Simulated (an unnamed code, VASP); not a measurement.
**Two plane-wave programs on ZnSe (Stilleite)**

POSCAR

```
ZnSe
1.0
   -0.0177026542      2.8324246769      2.8324246769
    2.8324246769     -0.0177026542      2.8324246769
    2.8147220227      2.8147220227      0.0000000000
Zn Se
1 1
Direct
   -0.0010593292     -0.0010593292      0.0010593292
    0.2510593292      0.2510593292      0.2489406708
```

Contents of INCAR.step1:

```
PREC     = Accurate       # precision mode
ENCUT    = 520            # plane-wave cutoff, eV
ISMEAR   = 0              # smearing method
SIGMA    = 0.01           # smearing width, eV
LREAL    = False          # projectors in reciprocal space
LASPH    = True           # aspherical terms in the spheres
NELM     = 60             # most SCF steps
NBANDS   = 16             # bands
GGA      = PE             # functional
ALGO     = Normal         # electronic algorithm
EDIFF    = 1E-4           # SCF threshold, eV
LWAVE    = True           # write WAVECAR
LCHARG   = False          # write CHGCAR
```

Contents of INCAR.step2:

```
PREC     = Accurate       # precision mode
ENCUT    = 520            # plane-wave cutoff, eV
EDIFF    = 1E-6           # SCF threshold, eV
ISMEAR   = 0              # smearing method
SIGMA    = 0.01           # smearing width, eV
LREAL    = False          # projectors in reciprocal space
LASPH    = True           # aspherical terms in the spheres
NELM     = 60             # most SCF steps
ALGO     = Normal         # electronic algorithm
ISIF     = 2              # what is computed and relaxed
LWAVE    = False          # write WAVECAR
LCHARG   = False          # write CHGCAR
METAGGA  = R2SCAN         # meta-GGA
LMIXTAU  = True         
NBANDS   = 16             # bands
ISTART   = 1
```

The input KPOINTS:

```
Automatic mesh
0
Gamma
  8 8 8
```

Input for the unnamed code:

```yaml
crystal:
  lattice:
    - [-0.0177026542, 2.8324246769, 2.8324246769]
    - [2.8324246769, -0.0177026542, 2.8324246769]
    - [2.8147220227, 2.8147220227, 0.0]
  atoms:
    - { symbol: Zn, position: [-0.0010593292, -0.0010593292, 0.0010593292] }
    - { symbol: Se, position: [0.2510593292, 0.2510593292, 0.2489406708] }
kpoints:
  mp_grid: { grid: [8, 8, 8] }
  band_path:
    path:
      - [0.0, 0.0, 0.0]
      - [-0.5, -0.5, 0.0]
      - [-0.375, -0.375, 0.25]
      - [-0.375, 0.0, 0.375]
      - [0.0, 0.0, 0.5]
      - [-0.5, -0.25, 0.25]
    npoints: 1
hamiltonian:
  xc: r2scan
scf:
  occupations: { method: fixed }
  n_extra_bands: 4
output:
  forces: true
  stress: true
  eigenvalues: true
```

Change from the starting cell: shear_xy strain -1.2%.

Alike in both runs: task single point; functional r2SCAN; k mesh 8 × 8 × 8; no spin polarisation.

|  | VASP | unnamed code |
| --- | --- | --- |
| version | VASP 6.6.1 | unnamed code |
| potentials or method | VASP PAW PBE potentials, release 64 (Zn, Se) | plane waves, PAW |
| plane-wave cutoff (eV) | 520 | 500 |
| occupations | gaussian, width 0.01 eV | fixed |
| valence electrons in the cell | 18 | 28 |

```csv
,VASP,unnamed code,unnamed code less VASP
gap on the k mesh at the Fermi level (eV),1.83,1.83,-0.004
pressure (GPa),0.1,0.0,-0.09
largest component of the traceless stress (GPa),0.50,0.52,+0.022
```

The two sets of potentials don't hold the same shells in valence.

Caveats: the PAW data sets were made with another functional, which shifts forces and pressure a little (VASP).

Time and hardware:

|  | unnamed code | VASP |
| --- | --- | --- |
| wall time | 6.9 s | not given |
| run on | 4 threads | 1 core |
| processor | Intel Xeon Platinum 8259CL (Skylake/Cascade Lake) | AMD EPYC 9R45 (Zen 5) |
| launch command | `dft run input.yaml --threads 4 --pin off --max-ram 5529MiB --backend cpu --events-out ev --progress --plain --runs-dir out` | `mpirun -np 1 vasp_std > vasp.out` |

Each run was timed once on a host shared with other jobs, which can slow it. A run may also have computed things that aren't shown. The unnamed code was a development build. These times show the scale of the cost.
